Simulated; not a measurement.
# TaO2 (P4_2/mnm): relaxation of cell and atoms with r2SCAN

Aim: the relaxation of cell and atoms of TaO2 with r2SCAN.

Program: an electronic-structure code. These are calculated values, not measurements. Logs are shortened: lines on timing, memory, paths and dates and some standing lists are left out, and cuts for length are marked.

**1. The crystal as given**

It takes space group P4_2/mnm (No. 136, tetragonal). The conventional cell has a = 5.007 Å, b = 5.007 Å, c = 2.876 Å, α = 90.00°, β = 90.00°, γ = 90.00°. Ta (site symmetry mmm) is surrounded by 6 O at 2.02 to 2.09 Å. O (site symmetry m2m) is surrounded by 3 Ta at 2.02 to 2.09 Å.

The cell comes from a database or a generator and needn't be the stable form of this composition.

**2. Relaxation of cell and atoms, r2SCAN**

Input file input.yaml:

```yaml
crystal:
  lattice:
    - [5.007146, 0.0, 0.0]
    - [0.0, 5.007146, 0.0]
    - [0.0, 0.0, 2.876101]
  atoms:
    - { symbol: Ta, position: [0.5, 0.5, 0.0] }
    - { symbol: Ta, position: [0.0, 0.0, 0.5] }
    - { symbol: O, position: [0.785276, 0.785276, 0.0] }
    - { symbol: O, position: [0.214724, 0.214724, 0.0] }
    - { symbol: O, position: [0.285276, 0.714724, 0.5] }
    - { symbol: O, position: [0.714724, 0.285276, 0.5] }
hamiltonian:
  xc: r2scan
  pseudopotentials: { kind: paw }
kpoints:
  mp_grid: { grid: [6, 6, 9] }
scf:
  occupations: { method: fermi_dirac, width: 0.05 }
output:
  forces: true
  stress: true
  eigenvalues: true
relax:
  f_tol: 0.01
  max_steps: 40
  cell: { stress_tol: 0.05 }
```

Potentials or basis: built-in PAW.

Started as:

```console
dft run input.yaml --threads 2 --pin off --max-ram 5632MiB --backend cpu --events-out ev --progress --plain --runs-dir out
```

Log:

```text
Warning: RAYON_NUM_THREADS=2 ignored (pool sized by the plan → 2); use --threads N
Engine: dft, aarch64-unknown-linux-gnu
Pseudopotentials: kind: paw
Pseudopotential: Ta, paw, valence charge 13, recommended cutoff 500 eV (meta_gga), Ta.paw
Pseudopotential: O, paw, valence charge 6, recommended cutoff 500 eV (meta_gga), O.paw
Functional definition: r2SCAN
  parameter k0 = 0.174
  parameter k1 = 0.065
  parameter a1 = 4.9479
  exchange = r2scan_x(k0 = k0, k1 = k1, a1 = a1)
  correlation = r2scan_c
Crystal: 6 atoms, lattice volume = 72.108 Å³
Basis set: ecut = 500 eV, 1815 PW (Γ), exchange–correlation on 160×160×96 points (64 copies of the dense FFT grid, shifted against one another)
Bands: 31, of which v1, the nominal top of the filled ones, is band 25 counted from 1 (24 counted from 0)
Symmetry: 16 space group operations
Space group: P42/mnm (ITA 136), of the structure as read, at distance tolerance 4.2e-5 Å
k-points: 50 of 324
Non-local potential: Ta, projectors of the file, l = 0: 3, l = 1: 2, l = 2: 2, l = 3: 1
Non-local potential: O, projectors of the file, l = 0: 2, l = 1: 2, l = 2: 1
PAW form: soft (Blöchl's): semilocal exchange-correlation on the pseudo side does not see the compensation charge
PAW frozen core: Ta, regenerated for the run's functional (the file was generated under x = pbe(κ = 0.804, μ = 0.2195149727645171), c = pbe(β = 0.06672455060314922))
PAW frozen core: O, regenerated for the run's functional (the file was generated under x = pbe(κ = 0.804, μ = 0.2195149727645171), c = pbe(β = 0.06672455060314922))
PAW one-centre angular grid: Ta, 590 points (default); XC on 160 Gauss nodes
PAW one-centre angular grid: O, 302 points (default); XC on 160 Gauss nodes
Initial density: superposition of atomic densities (neutral atoms: chi_scale 0, normalization atom), corrected by the library's trained network
Initial wavefunctions: pseudopotential atomic-orbital guess
Functional: x = r2scan, c = r2scan; τ floored in thin density (d = 2e-4 eV/Å³)
SCF iter   1: F=—  HF=-22169.258249 eV  |F-HF|=—  |Δ(HF+E_count)|=         —  Δρ=1.20e-2  dr2=1.10e-1  dr2_τ=3.40e-1  ethr=1.77e-3  ⟨swp⟩=6.0  Hψ=6692  notcnv=0  defer=2
preconditioner: auto → LDOS  [metal: Δε(μ)=0.052 eV  Ē_g=12.081 eV  σ=0.050 eV  W_gap=0.25  n_scr=22 (ndim 8)  ℏωp=25.5 eV  f_vac=0.046  D(μ)=2.93/eV (n_scr^D=22)  β→1.0]
SCF iter   2: F=—  HF=-22169.356669 eV  |F-HF|=—  |Δ(HF+E_count)|=   9.84e-2  Δρ=5.44e-3  dr2=9.80e-3  dr2_τ=5.02e-3  ethr=2.20e-4  ⟨swp⟩=2.1  Hψ=3085  notcnv=0  defer=26
SCF iter   3: F=—  HF=-22169.356294 eV  |F-HF|=—  |Δ(HF+E_count)|=   3.75e-4  Δρ=2.63e-3  dr2=4.12e-3  dr2_τ=3.56e-4  ethr=1.96e-5  ⟨swp⟩=2.0  Hψ=2640  notcnv=0  defer=26
SCF iter   4: F=—  HF=-22169.355525 eV  |F-HF|=—  |Δ(HF+E_count)|=   7.69e-4  Δρ=6.46e-4  dr2=2.53e-4  dr2_τ=1.74e-5  ethr=8.25e-6  ⟨swp⟩=2.0  Hψ=2165  notcnv=0  defer=26
SCF iter   5: F=—  HF=-22169.355507 eV  |F-HF|=—  |Δ(HF+E_count)|=   1.78e-5  Δρ=1.28e-4  dr2=8.55e-6  dr2_τ=4.80e-7  ethr=5.05e-7  ⟨swp⟩=2.0  Hψ=2292  notcnv=0  defer=26
SCF iter   6: F=—  HF=-22169.355513 eV  |F-HF|=—  |Δ(HF+E_count)|=   6.01e-6  Δρ=2.56e-5  dr2=2.90e-7  dr2_τ=2.01e-8  ethr=1.71e-8  ⟨swp⟩=2.1  Hψ=2502  notcnv=0  defer=26
SCF iter   7: F=-22169.355514 eV  HF=-22169.355514 eV  |F-HF|=4.25e-8  |Δ(HF+E_count)|=   3.03e-7  Δρ=7.09e-6  dr2=1.54e-8  dr2_τ=1.36e-9  ethr=2.00e-10  ⟨swp⟩=8.3  Hψ=7176  notcnv=0
SCF 1 converged in 7 iterations: F = -22169.355514 eV  dr2 = 1.54e-8
relax step   1: F+E_penalty+E_count = -22169.35551383 eV  Δ(F+E_penalty+E_count) = +0.000e0 eV  max|allowed force component| = 1.024e-1 eV/Å  Δτ_max = 0.0000 Å  P = -6.856 GPa  Ω = 72.108 Å³  (7 SCF iters, dr2 threshold 1.00e-7 eV, accepted)
Crystal: 6 atoms, lattice volume = 69.932 Å³
Basis set: ecut = 500 eV, 1775 PW (Γ), exchange–correlation on 160×160×96 points (64 copies of the dense FFT grid, shifted against one another)
Initial density: handed on by an earlier stage of this run
Initial wavefunctions: those handed on with the density
iter 1 solved again at ethr=2.46e-5 eV; its pass at ethr=3.10e-3 eV (dr2=1.23e-2 eV) is discarded
SCF iter   1: F=—  HF=-22169.362058 eV  |F-HF|=—  |Δ(HF+E_count)|=         —  Δρ=4.50e-3  dr2=1.39e-2  dr2_τ=6.24e-2  ethr=2.46e-5  ⟨swp⟩=1.5  Hψ=9156  notcnv=0
preconditioner: auto → LDOS  [metal: Δε(μ)=0.028 eV  Ē_g=12.185 eV  σ=0.050 eV  W_gap=0.14  n_scr=22 (ndim 8)  ℏωp=25.9 eV  f_vac=0.033  D(μ)=2.75/eV (n_scr^D=22)  β→1.0]
SCF iter   2: F=—  HF=-22169.398790 eV  |F-HF|=—  |Δ(HF+E_count)|=   3.67e-2  Δρ=2.00e-3  dr2=1.01e-3  dr2_τ=4.15e-4  ethr=2.46e-5  ⟨swp⟩=2.8  Hψ=3293  notcnv=0
SCF iter   3: F=—  HF=-22169.399256 eV  |F-HF|=—  |Δ(HF+E_count)|=   4.66e-4  Δρ=6.93e-4  dr2=2.52e-4  dr2_τ=3.27e-5  ethr=2.03e-6  ⟨swp⟩=2.0  Hψ=2411  notcnv=0
SCF iter   4: F=—  HF=-22169.399265 eV  |F-HF|=—  |Δ(HF+E_count)|=   9.19e-6  Δρ=1.50e-4  dr2=9.67e-6  dr2_τ=4.17e-6  ethr=5.04e-7  ⟨swp⟩=2.0  Hψ=2367  notcnv=0
SCF iter   5: F=—  HF=-22169.399275 eV  |F-HF|=—  |Δ(HF+E_count)|=   9.60e-6  Δρ=5.59e-5  dr2=8.03e-7  dr2_τ=8.56e-8  ethr=1.93e-8  ⟨swp⟩=2.0  Hψ=2629  notcnv=0
SCF iter   6: F=-22169.399278 eV  HF=-22169.399278 eV  |F-HF|=1.25e-7  |Δ(HF+E_count)|=   3.40e-6  Δρ=1.66e-5  dr2=1.30e-7  dr2_τ=5.59e-9  ethr=1.20e-9  ⟨swp⟩=7.1  Hψ=6942  notcnv=0
SCF 2 converged in 6 iterations: F = -22169.399278 eV  dr2 = 1.30e-7
relax step   2: F+E_penalty+E_count = -22169.39927803 eV  Δ(F+E_penalty+E_count) = -4.376e-2 eV  max|allowed force component| = 2.701e-2 eV/Å  Δτ_max = 0.0072 Å  P = +1.482 GPa  Ω = 69.932 Å³  energy of the carried Pulay correction = +1.245e-3 eV  (6 SCF iters, dr2 threshold 6.00e-7 eV, accepted)
Crystal: 6 atoms, lattice volume = 70.321 Å³
iter 1 solved again at ethr=9.97e-7 eV; its pass at ethr=3.10e-3 eV (dr2=4.98e-4 eV) is discarded
SCF iter   1: F=—  HF=-22169.399589 eV  |F-HF|=—  |Δ(HF+E_count)|=         —  Δρ=7.16e-4  dr2=4.16e-4  dr2_τ=1.85e-3  ethr=9.97e-7  ⟨swp⟩=2.0  Hψ=8547  notcnv=0
preconditioner: auto → LDOS  [metal: Δε(μ)=0.029 eV  Ē_g=12.148 eV  σ=0.050 eV  W_gap=0.15  n_scr=22 (ndim 8)  ℏωp=25.8 eV  f_vac=0.041  D(μ)=2.77/eV (n_scr^D=22)  β→1.0]
SCF iter   2: F=—  HF=-22169.400878 eV  |F-HF|=—  |Δ(HF+E_count)|=   1.29e-3  Δρ=3.45e-4  dr2=3.22e-5  dr2_τ=1.11e-5  ethr=8.32e-7  ⟨swp⟩=2.0  Hψ=2411  notcnv=0
SCF iter   3: F=—  HF=-22169.400887 eV  |F-HF|=—  |Δ(HF+E_count)|=   8.92e-6  Δρ=1.31e-4  dr2=9.21e-6  dr2_τ=1.53e-6  ethr=6.44e-8  ⟨swp⟩=2.0  Hψ=2406  notcnv=0
SCF iter   4: F=-22169.400886 eV  HF=-22169.400886 eV  |F-HF|=2.81e-8  |Δ(HF+E_count)|=   1.29e-6  Δρ=2.01e-5  dr2=1.89e-7  dr2_τ=5.13e-8  ethr=1.20e-9  ⟨swp⟩=5.0  Hψ=7542  notcnv=0
SCF 3 converged in 4 iterations: F = -22169.400886 eV  dr2 = 1.89e-7
relax step   3: F+E_penalty+E_count = -22169.40088602 eV  Δ(F+E_penalty+E_count) = -1.608e-3 eV  max|allowed force component| = 2.190e-2 eV/Å  Δτ_max = 0.0009 Å  P = -0.071 GPa  Ω = 70.321 Å³  energy of the carried Pulay correction = +1.019e-3 eV  (4 SCF iters, dr2 threshold 6.00e-7 eV, accepted)
Crystal: 6 atoms, lattice volume = 70.315 Å³
iter 1 solved again at ethr=6.05e-8 eV; its pass at ethr=3.10e-3 eV (dr2=3.02e-5 eV) is discarded
SCF iter   1: F=—  HF=-22169.400980 eV  |F-HF|=—  |Δ(HF+E_count)|=         —  Δρ=2.52e-4  dr2=3.40e-5  dr2_τ=4.50e-4  ethr=6.05e-8  ⟨swp⟩=2.0  Hψ=8435  notcnv=0
preconditioner: auto → LDOS  [metal: Δε(μ)=0.029 eV  Ē_g=12.148 eV  σ=0.050 eV  W_gap=0.14  n_scr=22 (ndim 8)  ℏωp=25.8 eV  f_vac=0.040  D(μ)=2.76/eV (n_scr^D=22)  β→1.0]
SCF iter   2: F=—  HF=-22169.401002 eV  |F-HF|=—  |Δ(HF+E_count)|=   2.23e-5  Δρ=9.98e-5  dr2=5.64e-6  dr2_τ=6.17e-7  ethr=6.05e-8  ⟨swp⟩=2.0  Hψ=2736  notcnv=0
SCF iter   3: F=-22169.401001 eV  HF=-22169.401000 eV  |F-HF|=7.85e-8  |Δ(HF+E_count)|=   1.62e-6  Δρ=2.03e-5  dr2=1.45e-7  dr2_τ=1.86e-8  ethr=4.31e-10  ⟨swp⟩=4.8  Hψ=7465  notcnv=0
SCF 4 converged in 3 iterations: F = -22169.401001 eV  dr2 = 1.45e-7
relax step   4: F+E_penalty+E_count = -22169.40100055 eV  Δ(F+E_penalty+E_count) = -1.145e-4 eV  max|allowed force component| = 2.009e-3 eV/Å  Δτ_max = 0.0015 Å  P = -0.018 GPa  Ω = 70.315 Å³  energy of the carried Pulay correction = +1.023e-3 eV  (3 SCF iters, dr2 threshold 2.15e-7 eV, accepted)
Initial wavefunctions: pseudopotential atomic-orbital guess (no wavefunctions were taken with the density)
iter 1 solved again at ethr=1.24e-8 eV; its pass at ethr=3.10e-3 eV (dr2=6.22e-6 eV) is discarded
SCF iter   1: F=—  HF=-22169.399896 eV  |F-HF|=—  |Δ(HF+E_count)|=         —  Δρ=9.22e-5  dr2=6.81e-7  dr2_τ=2.87e-6  ethr=1.24e-8  ⟨swp⟩=4.0  Hψ=11801  notcnv=0
preconditioner: auto → LDOS  [metal: Δε(μ)=0.029 eV  Ē_g=12.149 eV  σ=0.050 eV  W_gap=0.14  n_scr=22 (ndim 8)  ℏωp=25.8 eV  f_vac=0.040  D(μ)=2.76/eV (n_scr^D=22)  β→1.0]
SCF iter   2: F=—  HF=-22169.399900 eV  |F-HF|=—  |Δ(HF+E_count)|=   4.51e-6  Δρ=8.17e-6  dr2=2.24e-8  dr2_τ=2.82e-9  ethr=1.36e-9  ⟨swp⟩=2.0  Hψ=2396  notcnv=0
SCF iter   3: F=—  HF=-22169.399900 eV  |F-HF|=—  |Δ(HF+E_count)|=   1.60e-8  Δρ=3.66e-6  dr2=4.76e-9  dr2_τ=7.60e-10  ethr=4.47e-11  ⟨swp⟩=2.0  Hψ=2477  notcnv=0
SCF iter   4: F=—  HF=-22169.399900 eV  |F-HF|=—  |Δ(HF+E_count)|=   3.87e-9  Δρ=1.16e-6  dr2=3.71e-10  dr2_τ=7.11e-11  ethr=9.53e-12  ⟨swp⟩=2.0  Hψ=2593  notcnv=0
SCF iter   5: F=—  HF=-22169.399900 eV  |F-HF|=—  |Δ(HF+E_count)|=  9.02e-10  Δρ=6.93e-7  dr2=1.43e-10  dr2_τ=2.47e-11  ethr=1.00e-12  ⟨swp⟩=5.4  Hψ=6475  notcnv=0
SCF iter   6: F=-22169.399900 eV  HF=-22169.399900 eV  |F-HF|=2.18e-11  |Δ(HF+E_count)|=  1.89e-10  Δρ=1.36e-7  dr2=3.86e-12  dr2_τ=5.95e-13  ethr=1.00e-12  ⟨swp⟩=5.0  Hψ=5746  notcnv=0
SCF 5 converged in 6 iterations: F = -22169.399900 eV  dr2 = 3.86e-12
relax step   5: F+E_penalty+E_count = -22169.39990016 eV  Δ(F+E_penalty+E_count) = +1.100e-3 eV  max|allowed force component| = 1.776e-3 eV/Å  Δτ_max = 0.0000 Å  P = -0.007 GPa  Ω = 70.315 Å³  stress off target by 1.68e-2 GPa  SCF on the basis re-selected at this cell (its energy is not comparable with the rows above)  (6 SCF iters)
basis re-selected at this cell: Δ(F+E_penalty+E_count) = +1.100e-3 eV, ΔP = +0.012 GPa vs the last step (what re-selecting the basis moved, of the pressure what is left beyond the Pulay correction that the steps carried, after the strain that the cell walked since its last selection, with what the two solves' SCF thresholds leave and, on support functions, any second-order correction that the steps lacked; it is no measure of the basis error at this ecutwfc). This SCF's stress stands 1.68e-2 GPa from its target on what of the cell is left free (relax.cell.stress_tol is 5.00e-2 GPa) and its largest allowed force component is 1.78e-3 eV/Å (relax.f_tol is 1.00e-2 eV/Å): within both
SCF converged after 6 iterations
Free energy (F): -22169.399900 eV
Harris-Foulkes:  -22169.399900 eV  (|F-HF|=2.18e-11)
Internal energy: -22169.377437 eV  (E = F + TS)
E sigma→0 (E₀):  -22169.388669 eV
Entropy (-TS):   -0.022463 eV (-3.744 meV/atom)
Fermi energy:    13.899776 eV
--- Per-component energies (eV) ---
  E_band       = -380.821968
  E_kinetic    = 1440.538479
  E_local      = -2837.041284  (includes V_loc(G=0)·N_el)
  E_nonlocal   = 218.300243
  E_hartree    = 1001.711254
  E_xc         = -702.155702
  E_vxc        = -865.398376  (∫ρ·V_xc dr)
  E_paw        = -17486.844848  (= ΣΔE_a)
  E_vpaw       = -389.635689  (= ΣTr[D̂ρ^β])
  E_aug_tail   = 0.004246  (compensation charges beyond the density's cutoff)
  E_vtau       = 48.987941  (kinetic-family band-sum trace: ∫τ·v_τ [+ j·A + Jᵃ·Aᵃ] dr)
  E_ewald      = -3802.249502
  E_core_change = -1.640324  (= ΣΔE_core)
  E_smearing   = -0.022463  (= −TS)
  E_closure    = -0.000000  (closes the sum)
  Σ components = -22169.399900   (vs F -22169.399900, Δ=0.00e0)
--- Forces (eV/Å), atoms counted from 1 ---
  atom   1  Ta     0.00000000     0.00000000    -0.00000000
  atom   2  Ta    -0.00000000     0.00000000     0.00000000
  atom   3  O     -0.00177634    -0.00177634    -0.00000000
  atom   4  O      0.00177634     0.00177634     0.00000000
  atom   5  O     -0.00177634     0.00177634    -0.00000000
  atom   6  O      0.00177634    -0.00177634     0.00000000
  max |Σ_I F_I| component: 4.34e-18 eV/Å
--- Stress (GPa, compression-positive) ---
       -0.001396       0.000000       0.000000
        0.000000      -0.001396       0.000000
        0.000000       0.000000      -0.016839
  P = ⅓ Tr σ = -0.0065 GPa (-0.065 kbar)
--- Band table (eV; the first three rows and the last of 50) ---
  k-point 0: bands = ["-57.9653", "-57.9593", "-24.0897", "-24.0897", "-23.7912", "-23.7912", "-23.4380", "-23.4060", "-8.8961", "-8.0549", "-6.9974", "-6.9974", "3.8496", "4.2555", "5.0897", "7.1100", "7.1100", "7.6561", "7.6561", "8.8264", "9.3343", "9.3343", "9.5804", "10.1403", "11.9568", "12.3568", "14.3551", "15.5850", "15.5850", "17.0088", "17.9398"]
  k-point 1: bands = ["-57.9587", "-57.9531", "-24.0742", "-24.0742", "-23.7732", "-23.7732", "-23.5546", "-23.5258", "-8.7485", "-7.9526", "-7.0697", "-7.0697", "4.1326", "4.4677", "5.2487", "6.5947", "6.5947", "8.1259", "8.1259", "8.2693", "8.9911", "9.1597", "9.1597", "10.0817", "12.4401", "12.8225", "14.3228", "15.3553", "15.3553", "17.5665", "17.9323"]
  k-point 2: bands = ["-57.9420", "-57.9373", "-24.0360", "-24.0360", "-23.8403", "-23.8192", "-23.7260", "-23.7260", "-8.3681", "-7.7062", "-7.2562", "-7.2562", "4.8465", "4.9753", "5.7141", "6.0961", "6.0961", "7.1672", "7.8372", "8.4393", "8.4393", "8.7038", "8.7038", "9.8288", "13.6147", "14.0308", "14.3216", "15.0947", "15.0947", "17.4308", "18.8220"]
  k-point 49: bands = ["-57.9090", "-57.9090", "-24.3400", "-24.3400", "-23.9695", "-23.9695", "-23.6308", "-23.6308", "-7.6677", "-7.6677", "-7.3874", "-7.3874", "5.5024", "5.5024", "5.5993", "5.5993", "6.4062", "6.4062", "6.8040", "6.8040", "8.6389", "8.6389", "9.4218", "9.4218", "14.5733", "14.5733", "15.0341", "15.0341", "17.5338", "17.5338", "20.1875"]
--- Relaxed structure (4 steps of the walk, 4 accepted, 1 SCFs on fresh bases) ---
  F+E_penalty+E_count = -22169.39990016 eV   max|allowed force component| = 1.776e-3 eV/Å   (the final SCF, on the basis selected at the relaxed cell)
  cell:  # Å, volume = 70.3150 Å³
    - [4.950202251211426, -6.516209780048092e-35, 0.0]
    - [-6.516209780048092e-35, 4.950202251211426, 0.0]
    - [0.0, 0.0, 2.8694746872056673]
  atoms:
    - { symbol: Ta, position: [0.5, 0.5, 0.0] }
    - { symbol: Ta, position: [9.743893579665474e-20, 3.608849473950149e-21, 0.5000000000000001] }
    - { symbol: O, position: [0.7866403297058422, 0.7866403297058422, 0.0] }
    - { symbol: O, position: [0.21335967029415775, 0.21335967029415775, 0.0] }
    - { symbol: O, position: [0.28664032970584225, 0.7133596702941579, 0.5000000000000001] }
    - { symbol: O, position: [0.7133596702941579, 0.28664032970584225, 0.5000000000000001] }
```

Run time: 73 s. Hardware: 2 threads of Arm Neoverse N1, shared host; peak memory 0.59 GiB.

Results:

```
Free energy                            : -22169.3999 eV
Relaxed volume                         : 11.72 Å³/atom
Relaxed cell                           : a = 4.950 Å, b = 4.950 Å, c = 2.869 Å, α = 90.00°, β = 90.00°, γ = 90.00°
Space group after relaxing (to 0.05 Å) : P4_2/mnm (No. 136)
Energy gained by relaxing              : 7.4 meV/atom
Ionic steps                            : 5
Pressure after relaxing                : 0.0 GPa
Band gap on the k mesh                 : none (metal or under the smearing width)
```

Forces in eV/Å, atoms in the order of the input:
```
Ta   0.000  0.000  0.000
Ta   0.000  0.000  0.000
O   -0.002 -0.002  0.000
O    0.002  0.002  0.000
O   -0.002  0.002  0.000
O    0.002 -0.002  0.000
```

The path:
```
step  energy change (eV)  largest force (eV/Å)  volume (Å³)
   1              0.0000                0.1448        72.11
   2             -0.0438                0.0382        69.93
   3             -0.0454                0.0310        70.32
   4             -0.0455                0.0028        70.32
   5             -0.0444                0.0025        70.32
```

Final structure:
```
Ta O
1.0
     4.95020    0.00000    0.00000
     0.00000    4.95020    0.00000
     0.00000    0.00000    2.86947
Ta O
2 4
Cartesian
  2.4751 2.4751 0.0000
  0.0000 0.0000 1.4347
  3.8940 3.8940 0.0000
  1.0562 1.0562 0.0000
  1.4189 3.5313 1.4347
  3.5313 1.4189 1.4347
```

Levels at points of the mesh, in eV from the Fermi level:
```csv
k point,band 22,band 23,band 24,band 25,band 26,band 27,band 28,band 29
"(0.00, 0.00, 0.00)",-4.57,-4.32,-3.76,-1.94,-1.54,0.46,1.69,1.69
"(0.00, -0.50, 0.00)",-5.05,-4.50,-4.50,-0.97,-0.97,2.27,2.27,2.47
"(-0.50, -0.50, 0.00)",-5.31,-4.67,-4.67,-1.78,-1.78,1.74,1.74,2.65
```

Caveat: the plane-wave basis is chosen anew once the cell has moved, so the energies of steps on either side of that aren't comparable; the PAW data sets come from PBE, with cores solved anew for the run's functional, which leaves a small shift of forces and pressure. The run has no spin-orbit coupling, so splittings on Ta are missing.
